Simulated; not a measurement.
**Relativity in CdAu**

```
Cd Au
1.0
     3.34000    0.00000    0.00000
     0.00000    3.34000    0.00000
     0.00000    0.00000    3.34000
Cd Au
1 1
Direct
  0.50000 0.50000 0.50000
  0.00000 0.00000 0.00000
```

Atoms are numbered in the order listed.

Structure: COD 9008803, as refined from experiment and not relaxed. It was measured hot, at 673 K.

One fixed cell is solved with PBE by all-electron LAPW under different relativistic treatments. Pressure is positive in compression.

The runs use a Γ-centred 10×10×10 k mesh, Fermi–Dirac smearing of 0.03 eV, basis error target 0.5 meV/atom, no spin polarisation.

| setting | P (GPa) |
| --- | --- |
| scalar-relativistic | 4.35 |
| non-relativistic | ? |
| with spin–orbit coupling | ? |
| scalar-relativistic, point nuclei | 4.35 |

Task: Fill in "P (GPa)" for the row "non-relativistic".

Result: 16.88.

Task: Fill in "P (GPa)" for the row "with spin–orbit coupling".

Result: 3.67.

Run times: 4 timed runs behind this (inputs of 2 atoms) took 8.8 s to 4.1 min of wall time each, on one thread of Arm Neoverse V2 (where recorded). Some hosts were shared with other jobs. The program was a development build.
